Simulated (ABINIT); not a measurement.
# NaTiO2 in ABINIT: the effect of potentials

The system is NaTiO2.

```xyz
4
Lattice="1.5066 0.8698 5.3990 -1.5066 0.8698 5.3990 0.0000 -1.7397 5.3990" Properties=species:S:1:pos:R:3 pbc="T T T"
Ti    0.0000    0.0000    8.0986
Na    0.0000    0.0000    0.0000
O     0.0000    0.0000    3.8257
O     0.0000    0.0000   12.3714
```

The cell comes from a database or a generator and needn't be the stable form of this composition.

Alike in all runs:

| Quantity | Value |
| --- | --- |
| Program | ABINIT 10.8.3 (patched build) |
| Task | single point |
| Functional | PBE |
| k mesh | 10 × 10 × 10 |
| Occupations | fermi-dirac, width 0.05 eV |
| Spin | no spin polarisation |

```tsv
potentials	cutoff	pressure (GPa)	largest force (eV/Å)
unnamed-code NC PBE	1252 eV	?	?
SPMS NC PBE v1.0	1088 eV	2.2	0.13
JTH PAW PBE v2.0	1088 eV	2.5	0.17
```

What does the run with potentials unnamed-code NC PBE give?

Pressure 1.8 GPa; largest force 0.19 eV/Å.

Caveats: an odd number of electrons without spin polarisation forces a metal; a magnetic or distorted state may lie lower.

Run times: 3 timed runs behind this (PBE single point; inputs of 4 atoms) needed 22 to 32 min of wall time each, on one thread of Intel Xeon Platinum 8259CL (Skylake/Cascade Lake). Launch command: `abinit run.abi > log 2>&1`. The hosts were shared with other jobs, which can slow a run.
